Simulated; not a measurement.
Wanted: the native input for a run.

| Property | Result |
| --- | --- |
| Task | projected density of states |
| Functional | HSE06 |
| Potentials or basis | built-in PAW |
| Cutoff | 420 eV (not typed: the program's choice for these potentials) |
| k mesh | 5 × 5 × 5 |
| Occupations | fermi-dirac, width 0.05 eV |
| Spin | collinear spin, ferromagnetic start |
| Starting moments | [0.6, 4.0] μB |

MnRh:

```xyz
2
Lattice="3.0440 0.0000 0.0000 0.0000 3.0440 0.0000 0.0000 0.0000 3.0440" Properties=species:S:1:pos:R:3 pbc="T T T"
Rh    1.5220    1.5220    1.5220
Mn    0.0000    0.0000    0.0000
```

These files were run (other wordings do the same):

input.yaml

```yaml
crystal:
  lattice:
    - [3.044, 0.0, 0.0]
    - [0.0, 3.044, 0.0]
    - [0.0, 0.0, 3.044]
  atoms:
    - { symbol: Rh, position: [0.5, 0.5, 0.5], spin: 0.6 }
    - { symbol: Mn, position: [0.0, 0.0, 0.0], spin: 4.0 }
hamiltonian:
  xc: hse06
  pseudopotentials: { kind: paw }
magnetization:
  spin_polarized: true
kpoints:
  mp_grid: { grid: [5, 5, 5] }
scf:
  occupations: { method: fermi_dirac, width: 0.05 }
  n_extra_bands: 6
output:
  forces: true
  stress: true
  eigenvalues: true
  dos: { projected: true, de: 0.05 }
```

Potentials or basis: built-in PAW.

Launch:

```console
$ dft run input.yaml --threads 2 --pin off --max-ram 5632MiB --backend cpu --events-out ev --progress --plain --runs-dir out
```

Results of the run:

```yaml
Pressure: -0.6 GPa
Band_gap_on_the_k_mesh: none (metal or under the smearing width)
Net_moment: 4.01 μB per cell
Absolute_moment: 4.63 μB per cell
Site_moments: Rh +0.01; Mn +4.00 μB
Density_of_states_at_the_Fermi_level: 0.64 states/eV per cell
```

Caveat: the k mesh is coarse (spacing up to 0.41 Å⁻¹), so the values aren't converged, least of all with exact exchange; the magnetic or orbital state may not be the lowest; the PAW data sets come from PBE, with cores solved anew for the run's functional, which leaves a small shift of forces and pressure; the thresholds are loose for stress.

Run time: 26 s on 2 threads of Arm Neoverse V2, on a shared host, peak memory 0.82 GiB.
